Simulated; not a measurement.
## Varying the input for Hg

The reference input for the program (plane-wave DFT with PAW):

```yaml
crystal:
  lattice:
    - [0.0, 2.3919113801, 2.3919113801]
    - [2.3919113801, 0.0, 2.3919113801]
    - [2.3919113801, 2.3919113801, 0.0]
  atoms:
    - { symbol: Hg, position: [0.0, 0.0, 0.0] }
basis:
  ecutwfc: 420
kpoints:
  mp_grid: { grid: [8, 8, 8] }
hamiltonian:
  xc: pbe
scf:
  occupations: { method: gaussian, width: 0.1 }
output:
  forces: true
  stress: true
  eigenvalues: true
```

Command:

```bash
dft run input.yaml --threads 1 --pin off --max-ram 1331MiB --backend cpu --events-out ev --progress --plain --runs-dir out
```

The run converges in 6 SCF iterations on 29 irreducible k-points: pressure 1.78 GPa, no gap.

These settings were drawn at random to show what each does; none of the numbers is a converged property of the crystal. Each trial's input is given as a difference from the reference's; energies are extrapolated to zero smearing where there is one, and pressure is positive in compression.

Trial 1:

```diff
 basis:
-  ecutwfc: 420
+  ecutwfc: 170
 scf:
+  max_iter: 30
+  convergence: { dr2_threshold: "1e-11 eV" }
```

The run converges in 8 SCF iterations on 29 irreducible k-points: energy 29.84 eV per atom above the reference, pressure 27.64 GPa (unreliable at so low a cutoff), no gap. It warns that the cutoff lies under the recommended one, 420 eV for these potentials.

Trial 2:

```diff
-basis:
-  ecutwfc: 420
+basis: {}
 hamiltonian:
-  xc: pbe
+  xc: revpbe
```

The run converges in 6 SCF iterations on 29 irreducible k-points: pressure 3.54 GPa, no gap.

Trial 3:

```diff
 crystal:
   atoms:
-    - { symbol: Hg, position: [0.0, 0.0, 0.0] }
+    - { symbol: Hg, position: [0.0, 0.0, 0.0], spin: 0.1 }
+  symmetry: { tolerance: 0.001 }
 kpoints:
-  mp_grid: { grid: [8, 8, 8] }
+  mp_grid: { grid: [4, 4, 4] }
 scf:
-  occupations: { method: gaussian, width: 0.1 }
+  occupations: { method: fermi_dirac, width: "0.02 Ry" }
+  lower_state_search: "off"
+  mixing: { algorithm: broyden, beta: 0.21, ndim: 2 }
+  convergence: { dr2_threshold: "1e-10 eV" }
+  max_iter: 82
 output:
+  populations: true
+magnetization:
+  spin_polarized: true
+  magnetic_field: 300
```

The run converges in 26 SCF iterations on 8 irreducible k-points: pressure -1.22 GPa, no gap, cell moment 0.01 μB (in the typed magnetic field). It warns that the starting moments were lost; that the state wasn't tested for a lower one.

Trial 4:

```diff
 basis:
-  ecutwfc: 420
+  ecutwfc: "22 Ha"
 kpoints:
-  mp_grid: { grid: [8, 8, 8] }
+  mp_grid: { grid: [4, 1, 9] }
 scf:
+  max_iter: 30
+  convergence: { dr2_threshold: "1e-11 eV" }
```

The run converges in 7 SCF iterations on 19 irreducible k-points: energy 2.01 eV per atom below the reference, pressure -12.74 GPa, no gap. It warns that the mesh lowers the symmetry.

Trial 5:

```diff
 basis:
-  ecutwfc: 420
+  ecutwfc: 500
 hamiltonian:
-  xc: pbe
+  xc: r2scan
 output:
-  forces: true
+  forces: false
```

The run converges in 6 SCF iterations on 29 irreducible k-points: pressure 0.52 GPa, no gap.

Trial 6:

```diff
 basis:
-  ecutwfc: 420
+  ecutrho_ratio: 3
 hamiltonian:
-  xc: pbe
+  xc: pw92
+  vdw: d3
 scf:
+  n_extra_bands: 5
+  convergence: { dr2_threshold: "1e-9 eV" }
+  max_iter: 89
```

The program refuses the input:

```text
Error: YAML parse error: error: line 14 column 3: unknown field `vdw`, expected one of xc, dispersion, noncollinear_xc, pseudopotentials, hubbard, deformation_potential_offset, integrals
```

Next try, without the unknown key:

```diff
 hamiltonian:
-  vdw: d3
```

The run converges in 7 SCF iterations on 29 irreducible k-points: pressure -3.83 GPa, no gap. It warns that the density cutoff lies under the recommended one; that the SCF threshold is loose for the stress.

Trial 7:

```diff
 basis:
-  ecutwfc: 420
+  ecutwfc: "9 Ha"
+  xc_grid: 3
```

The run converges in 6 SCF iterations on 29 irreducible k-points: energy 1.71 eV per atom above the reference, pressure 0.43 GPa (unreliable at so low a cutoff), no gap. It warns that the cutoff lies under the recommended one, 420 eV for these potentials.

Trial 8:

```diff
 kpoints:
-  mp_grid: { grid: [8, 8, 8] }
+  mp_grid: { grid: [4, 4, 4] }
+  band_path: { path: ["Γ", KK, X], npoints: 5 }
 scf:
-  occupations: { method: gaussian, width: 0.1 }
+  occupations: { method: fermi_dirac, width: "0.005 Ry" }
+  mixing: { algorithm: broyden, ndim: 4 }
+  initial_density: { chi_scale: 0, normalization: atom }
+  max_iter: 56
```

The program refuses the input:

```text
Error: YAML parse error: error: line 12 column 22: kpoints.band_path.path[1]: unknown high-symmetry label `KK` — for an off-label point use a fractional reciprocal coordinate `[kx, ky, kz]`, each a number such as 0.5 or 1/3
```

Next try, with these keys changed back:

```diff
 kpoints:
-  band_path: { path: ["Γ", KK, X], npoints: 5 }
```

The run converges in 8 SCF iterations on 8 irreducible k-points: energy 34.8 meV per atom below the reference, pressure -0.81 GPa, no gap.

Trial 9:

```diff
 basis:
+  ecutrho_ratio: 12
 hamiltonian:
+  dispersion: d4
```

The run converges in 6 SCF iterations on 29 irreducible k-points: pressure -0.34 GPa, no gap.

Trial 10:

```diff
 basis:
-  ecutwfc: 420
+  ecutwfc: "13 Ha"
+  ecutrho_ratio: 4
+  xc_grid: 3
 scf:
+  n_extra_bands: 2
+magnetization:
+  spin_polarized: true
+  initial_magnetization: 2.0
```

The run converges in 13 SCF iterations on 29 irreducible k-points: energy 2.87 meV per atom above the reference, pressure 1.78 GPa, no gap, cell moment 0.00 μB. It warns that the cutoff lies under the recommended one, 420 eV for these potentials; that the bands leave little room for a larger moment; that the starting moments were lost.

Time and hardware: 11 of the runs behind this took 1.1 to 4 s of wall time each (median 1.8 s), on one thread (processor not recorded). Of these: PBE single point (7 runs), 1.1 to 4 s each; revPBE single point, 1.7 s; PBE+D4 single point, 2.3 s; r2SCAN single point, 3.8 s. This isn't a like-for-like benchmark. The program was a development build.
